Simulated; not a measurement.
# Hf2AlSi: what symmetry allows forces and stress to be

```
CELL_PARAMETERS angstrom
3.82768 0.00000 0.00000
0.00000 1.89009 5.04267
0.00000 -1.89009 5.04267
ATOMIC_POSITIONS crystal
Hf 0.50000 0.14618 0.14618
Hf 0.00000 0.85333 0.85333
Al 0.50000 0.42166 0.42166
Si 0.00000 0.61851 0.53915
```

Theory: DFT PBE, scalar-relativistic, plane waves, PAW.

Settings: cutoff 420 eV, Γ-centred mesh 12×12×12 on the computed 4-atom cell, Gaussian smearing of 0.10 eV; no spin polarisation.

This distorted cell has space group Pm, with 2 operations.

Q: Without a calculation: in which directions can each atom feel a force?

A: A force must be left unchanged by every operation that keeps its atom in place, so it lies in the space that those operations leave fixed. Atoms that the group maps onto each other feel forces of one size.
| atom | site symmetry | operations at the site | equivalent to atom | allowed force (Cartesian) |
| --- | --- | --- | --- | --- |
| Hf1 | m | 2 | 1 | in the plane normal to (1.00, 0.00, 0.00) |
| Hf2 | m | 2 | 2 | in the plane normal to (1.00, 0.00, 0.00) |
| Al3 | m | 2 | 3 | in the plane normal to (1.00, 0.00, 0.00) |
| Si4 | m | 2 | 4 | in the plane normal to (1.00, 0.00, 0.00) |

That leaves 8 independent force components of 12, tied by 2 conditions that the forces sum to zero, so 6 remain. A relaxation in this cell that keeps the symmetry moves the atoms in these directions alone.

Q: And the stress tensor?

A: It must be invariant under the point group, which leaves 4 independent components: xz, xy vanish.

Q: Do the computed values obey this?

A: Yes. Forces (eV/Å):
```
Hf1  0.000  0.910  0.114
Hf2  0.000  0.262 -0.133
Al3  0.000 -0.020  0.022
Si4  0.000 -1.152 -0.002
```

Stress (GPa, compression positive, xx yy zz yz xz xy): 0.58 0.18 0.09 0.61 0.00 0.00. The program imposes the same operations on density, forces and stress, so this confirms the analysis and is no independent test of the calculation.

Spin–orbit coupling is left out, which can shift energies with elements as heavy as these.

The PBE single point behind this (4 atoms in its input) took 2.9 min of wall time on one thread (processor not recorded). The program was a development build.
